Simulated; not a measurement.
# Sensitivity of the gradients in TaNO to the input

Cell: a COD entry, atoms as given.

Space group P2_1/c (No. 14); a = 4.9900, b = 5.0500, c = 5.2000 Å, β = 99.80°.

```csv
site,Wyckoff,site symmetry,x,y,z
Ta,4e,1,0.2940,0.0460,0.2150
N,4e,1,0.4420,0.7440,0.4810
O,4e,1,0.0630,0.3280,0.3460
```

One atom of each set is listed.

Reference run. Method: Kohn–Sham DFT, PBE, plane waves and PAW (field gradients read without the response of the frozen cores, which leaves them typically 4 to 6 % off), scalar-relativistic, 420 eV cutoff, Γ-centred 5×5×5 k-points, Fermi–Dirac smearing 0.02 eV.

Question: The input is changed as follows: `scf.lower_state_search`: not typed → off; `hamiltonian.xc`: pbe → revpbe; `scf.algorithm`: not typed → direct_min. What happens to V_zz (10²¹ V/m²) and η?

Answer: 

```
site  V_zz reference  η reference  V_zz changed  η changed
  Ta          -13.12         0.29        -13.06       0.28
   N            1.07         0.29          1.06       0.28
   O           -3.16         0.69         -3.28       0.70
```

The largest change of V_zz is on O, from -3.16 to -3.28. In per cent, |V_zz| changes by 0 on Ta, -1 on N, +4 on O (all sites that start above 0.5). Its pressure is 6 GPa, against 3 GPa in the reference run. SCF iterations: 7 and 6.

On the reference run: At this cell the principal stresses reach 5 GPa in size with PBE, which can matter for small gradients. The largest force is 1.6 eV/Å, so the atoms aren't at the calculated equilibrium and relaxing them would move these values. Without spin–orbit coupling the gradients at and beside Ta can be off by some per cent, at some sites by more.

Of two timed runs behind this (inputs of 12 atoms), the shorter took 24 s of wall time and the longer 65 s, on one thread of Intel Xeon Platinum 8175M (Skylake/Cascade Lake). Launch command: `dft run input.yaml --threads 1 --pin off --max-ram 3072MiB --backend cpu --events-out ev --progress --plain --runs-dir out`. The hosts were shared with other jobs. The program was a development build.
